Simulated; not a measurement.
A strain series on MgSe (started from an entry of an open crystallographic database) with r2SCAN; the unstrained cell is the r2SCAN minimum. Spin-unpolarised throughout; all numbers are computed.

Input of the unstrained run:
```yaml
crystal:
  lattice:
    - [0.0, 2.7362756103, 2.7362756103]
    - [2.7362756103, 0.0, 2.7362756103]
    - [2.7362756103, 2.7362756103, 0.0]
  atoms:
    - { symbol: Mg, position: [0.0, 0.0, 0.0] }
    - { symbol: Se, position: [0.5, 0.5, 0.5] }
kpoints:
  mp_grid: { grid: [8, 8, 8] }
  band_path:
    path:
      - [0.0, 0.0, 0.0]
      - [0.5, 0.0, 0.5]
      - [0.625, 0.25, 0.625]
      - [0.375, 0.375, 0.75]
      - [0.5, 0.5, 0.5]
      - [0.5, 0.25, 0.75]
      - [0.0, 0.5, 0.5]
    npoints: 1
hamiltonian:
  xc: r2scan
scf:
  occupations: { method: fixed }
  n_extra_bands: 4
output:
  forces: true
  stress: true
  eigenvalues: true
```

Its main results, and the levels near the gap at the points of the path (eV from the Fermi energy, bands numbered from 0, names kept under strain):
```
Crystal: 2 atoms, lattice volume = 40.974 Å³
Basis set: ecut = 500 eV, 1037 PW (Γ)
Symmetry: 48 space group operations
Space group: Fm-3m (ITA 225)
k-points: 29 of 512
Free energy (F): -7407.455794 eV
Fermi energy:    7.359587 eV
--- Stress (GPa, compression-positive) ---
       -0.014016       0.000000       0.000000
        0.000000      -0.014016       0.000000
        0.000000       0.000000      -0.014016
  P = ⅓ Tr σ = -0.0140 GPa (-0.140 kbar)
```
```tsv
point	band_10	band_11	band_12	band_13	band_14	band_15
Γ	0.000	0.000	0.000	3.438	8.030	8.030
X	-4.254	-1.789	-1.789	2.477	4.557	12.749
U	-3.758	-3.281	-1.441	3.695	6.909	9.654
K	-3.758	-3.281	-1.441	3.695	6.909	9.654
L	-4.905	-0.599	-0.599	4.516	6.723	6.723
W	-3.299	-3.299	-2.474	5.149	7.719	8.240
(0,1/2,1/2)	-4.254	-1.789	-1.789	2.477	4.557	12.749
```

Uniaxial +4.86 % along x, other directions held. The input changes in these blocks:
```yaml
crystal:
  lattice:
    - [0.0, 2.7362756103, 2.7362756103]
    - [2.869258605, 0.0, 2.7362756103]
    - [2.869258605, 2.7362756103, 0.0]
  atoms:
    - { symbol: Mg, position: [0.0, 0.0, 0.0] }
    - { symbol: Se, position: [0.5, 0.5, 0.5] }
kpoints:
  mp_grid: { grid: [8, 8, 8] }
  band_path:
    path:
      - [0.0, 0.0, 0.0]
      - [0.5, 0.0, 0.5]
      - [0.625, 0.25, 0.625]
      - [0.375, 0.375, 0.75]
      - [0.5, 0.5, 0.5]
      - [0.5, 0.25, 0.75]
    npoints: 1
```

```
Crystal: 2 atoms, lattice volume = 42.965 Å³
Basis set: ecut = 500 eV, 1087 PW (Γ)
Symmetry: 16 space group operations
Space group: I4/mmm (ITA 139)
k-points: 59 of 512
Free energy (F): -7407.424511 eV
Fermi energy:    6.902418 eV
--- Stress (GPa, compression-positive) ---
       -4.552107       0.000000       0.000000
        0.000000      -1.630520       0.000000
        0.000000       0.000000      -1.630520
  P = ⅓ Tr σ = -2.6044 GPa (-26.044 kbar)
```
```tsv
point	band_10	band_11	band_12	band_13	band_14	band_15
Γ	-0.212	-0.212	0.000	2.979	7.618	8.072
X	-4.135	-2.087	-1.662	2.203	4.506	11.873
U	-3.674	-3.220	-1.528	3.412	6.600	9.230
K	-3.674	-3.220	-1.528	3.412	6.600	9.230
L	-4.790	-0.757	-0.615	4.286	6.348	6.761
W	-3.316	-3.316	-2.242	4.526	7.136	7.759
```

r2SCAN: the gap goes from 2.477 to 2.203 eV (-0.274 eV); with r2SCAN the top three valence levels at Γ, degenerate before, become 1+2 from the top over 212 meV.

Epitaxial -5.75 % in the xy plane, free normal strain +3.79 %. The input changes in these blocks:
```yaml
crystal:
  lattice:
    - [0.0, 2.5789397627, 2.8401093348]
    - [2.5789397627, 0.0, 2.8401093348]
    - [2.5789397627, 2.5789397627, 0.0]
  atoms:
    - { symbol: Mg, position: [0.0, 0.0, 0.0] }
    - { symbol: Se, position: [0.5, 0.5, 0.5] }
output:
  forces: true
  stress: true
  eigenvalues: true
  write_density: true
  write_potential: true
  elf: true
  volumetric_format: npy
```

```
Crystal: 2 atoms, lattice volume = 37.779 Å³
Basis set: ecut = 500 eV, 935 PW (Γ)
Symmetry: 16 space group operations
Space group: I4/mmm (ITA 139)
k-points: 59 of 512
Free energy (F): -7407.305894 eV
Fermi energy:    8.651211 eV
--- Stress (GPa, compression-positive) ---
       11.729863       0.000000       0.000000
        0.000000      11.729863       0.000000
        0.000000       0.000000       0.024693
  P = ⅓ Tr σ = 7.8281 GPa (78.281 kbar)
```
```tsv
point	band_10	band_11	band_12	band_13	band_14	band_15
Γ	-0.359	-0.359	0.000	3.816	7.162	8.170
X	-4.912	-2.823	-1.908	2.291	4.024	12.147
U	-4.401	-3.851	-1.952	3.442	6.531	9.541
K	-4.397	-3.914	-1.526	4.070	7.349	9.898
L	-5.617	-1.141	-0.740	4.236	6.371	7.182
W	-3.841	-3.780	-3.158	5.571	8.243	8.333
(0,1/2,1/2)	-4.912	-2.823	-1.908	2.291	4.024	12.147
```

r2SCAN: the gap goes from 2.477 to 2.291 eV (-0.186 eV); with r2SCAN the top three valence levels at Γ, degenerate before, become 1+2 from the top over 359 meV.

Uniaxial +5.75 % along z, other directions held. The input changes in these blocks:
```yaml
crystal:
  lattice:
    - [0.0, 2.7362756103, 2.8936114579]
    - [2.7362756103, 0.0, 2.8936114579]
    - [2.7362756103, 2.7362756103, 0.0]
  atoms:
    - { symbol: Mg, position: [0.0, 0.0, 0.0] }
    - { symbol: Se, position: [0.5, 0.5, 0.5] }
```

```
Crystal: 2 atoms, lattice volume = 43.330 Å³
Basis set: ecut = 500 eV, 1103 PW (Γ)
Symmetry: 16 space group operations
Space group: I4/mmm (ITA 139)
k-points: 59 of 512
Free energy (F): -7407.413501 eV
Fermi energy:    6.818684 eV
--- Stress (GPa, compression-positive) ---
       -1.890258       0.000000       0.000000
        0.000000      -1.890258       0.000000
        0.000000       0.000000      -5.109893
  P = ⅓ Tr σ = -2.9635 GPa (-29.635 kbar)
```
```tsv
point	band_10	band_11	band_12	band_13	band_14	band_15
Γ	-0.243	-0.243	0.000	2.906	7.553	8.085
X	-4.112	-2.133	-1.635	2.164	4.504	11.654
U	-3.656	-3.209	-1.535	3.370	6.549	9.149
K	-3.622	-3.268	-1.336	3.705	6.934	9.281
L	-4.767	-0.781	-0.615	4.245	6.300	6.770
W	-3.160	-3.160	-2.593	4.956	7.566	8.001
(0,1/2,1/2)	-4.112	-2.133	-1.635	2.164	4.504	11.654
```

r2SCAN: the gap goes from 2.477 to 2.164 eV (-0.313 eV); with r2SCAN the top three valence levels at Γ, degenerate before, become 1+2 from the top over 243 meV.

Another run changes these blocks:
```yaml
crystal:
  lattice:
    - [0.0, 2.5819496659, 2.5819496659]
    - [2.5819496659, 0.0, 2.5819496659]
    - [2.5819496659, 2.5819496659, 0.0]
  atoms:
    - { symbol: Mg, position: [0.0, 0.0, 0.0] }
    - { symbol: Se, position: [0.5, 0.5, 0.5] }
output:
  forces: true
  stress: true
  eigenvalues: true
  write_density: true
  write_potential: true
  elf: true
  volumetric_format: npy
```

```
Crystal: 2 atoms, lattice volume = 34.425 Å³
Basis set: ecut = 500 eV, 893 PW (Γ)
Symmetry: 48 space group operations
Space group: Fm-3m (ITA 225)
k-points: 29 of 512
Free energy (F): -7407.166632 eV
Fermi energy:    9.810473 eV
--- Stress (GPa, compression-positive) ---
       16.413815       0.000000       0.000000
        0.000000      16.413815       0.000000
        0.000000       0.000000      16.413815
  P = ⅓ Tr σ = 16.4138 GPa (164.138 kbar)
```
```tsv
point	band_10	band_11	band_12	band_13	band_14	band_15
Γ	0.000	0.000	0.000	4.837	7.906	7.906
X	-5.303	-2.268	-2.268	2.769	3.969	14.010
U	-4.719	-4.072	-1.863	3.853	7.120	10.453
K	-4.719	-4.072	-1.863	3.853	7.120	10.453
L	-5.976	-0.843	-0.843	4.737	6.916	6.916
W	-4.170	-4.170	-3.062	5.842	8.390	8.458
(0,1/2,1/2)	-5.303	-2.268	-2.268	2.769	3.969	14.010
```

**Question.** Which strain is this, and what did it do?

**Answer.** Isotropic -5.64 % on every length, atoms relaxed again. r2SCAN: the gap goes from 2.477 to 2.769 eV (+0.292 eV).

Spin-orbit coupling is left out.

The splittings at Γ are without spin-orbit coupling, which regroups them where it is of like size or larger.

Timing: 5 timed runs behind this (r2SCAN single point; inputs of 2 atoms) needed 2.3 to 3.9 s of wall time each (median 3.5 s), on 4 threads of Arm Neoverse N1. Launch command: `dft run input.yaml --threads 4 --pin off --max-ram 4608MiB --backend cpu --events-out ev --progress --plain --runs-dir out`. The hosts were shared with other jobs. The program was a development build.
